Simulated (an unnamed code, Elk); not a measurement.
**ScH$_{2}$: computed DOS**

```
CELL_PARAMETERS angstrom
0.00000 2.39158 2.39158
2.39158 0.00000 2.39158
2.39158 2.39158 0.00000
ATOMIC_POSITIONS crystal
Sc 0.00000 0.00000 0.00000
H 0.25000 0.25000 0.25000
H 0.75000 0.75000 0.75000
```

The cell is COD entry 9009038, as deposited and not checked against the literature; nothing was relaxed.

Spin polarisation is left out, and whether a magnetic state lies lower isn't shown here.

The calculation used DFT, PBE, all-electron APW+lo, Dirac cores, scalar-relativistic bands (Elk 11.2.3 with local patches).

Settings: a Γ-centred 10×10×10 k mesh, Fermi–Dirac smearing of 0.0136 eV, R·Kmax = 8 on the mean sphere radius, lmax = 10, no spin polarisation; the unnamed code's LAPW agrees with Elk's plain run of this crystal in finding no gap (where the two part, Elk's levels and gaps are left out).

States per eV and cell, averaged over 0.4 eV, from -5.9 to 3.9 eV, with energies (bin centres) from the Fermi level; empty bins are left out. The partial columns, the largest 3 alone, are parts inside the muffin-tin spheres by angular momentum, or the part between the spheres (interstitial), summed over atoms of an element.

| E (eV) | total | Sc d | interstitial | H s |
| --- | --- | --- | --- | --- |
| -5.8 | 0.83 | 0.06 | 0.40 | 0.30 |
| -5.4 | 0.86 | 0.08 | 0.40 | 0.32 |
| -5.0 | 1.14 | 0.14 | 0.49 | 0.44 |
| -4.7 | 2.06 | 0.26 | 0.87 | 0.80 |
| -4.3 | 1.51 | 0.21 | 0.63 | 0.58 |
| -3.9 | 0.62 | 0.11 | 0.24 | 0.24 |
| -3.5 | 0.36 | 0.07 | 0.13 | 0.14 |
| -3.1 | 0.22 | 0.05 | 0.08 | 0.09 |
| -2.7 | 0.14 | 0.03 | 0.05 | 0.06 |
| -2.3 | 0.10 | 0.02 | 0.03 | 0.04 |
| -2.0 | 0.07 | 0.02 | 0.03 | 0.02 |
| -1.6 | 0.20 | 0.07 | 0.10 | 0.02 |
| -1.2 | 0.51 | 0.19 | 0.28 | 0.01 |
| -0.8 | 0.78 | 0.32 | 0.41 | 0.01 |
| -0.4 | 0.79 | 0.35 | 0.39 | 0.01 |
| 0.0 | 0.78 | 0.38 | 0.35 | 0.01 |
| 0.4 | 0.77 | 0.42 | 0.31 | 0.01 |
| 0.7 | 0.92 | 0.57 | 0.31 | 0.01 |
| 1.1 | 1.42 | 0.96 | 0.41 | 0.00 |
| 1.5 | 1.59 | 1.11 | 0.43 | 0.00 |
| 1.9 | 1.99 | 1.39 | 0.52 | 0.01 |
| 2.3 | 1.85 | 1.35 | 0.43 | 0.01 |
| 2.7 | 1.97 | 1.55 | 0.36 | 0.01 |
| 3.1 | 2.87 | 2.38 | 0.43 | 0.01 |
| 3.4 | 2.48 | 2.09 | 0.32 | 0.02 |
| 3.8 | 1.56 | 1.23 | 0.23 | 0.04 |

Q: Which of the resolved shells contributes most within 0.3 eV of the Fermi level?

A: Sc d, with 51 % of all states there; H p follows with 2 %.

Wall-clock with 3 atoms in the input: unnamed code, 7 s, on one thread (processor not recorded). The unnamed code was a development build.
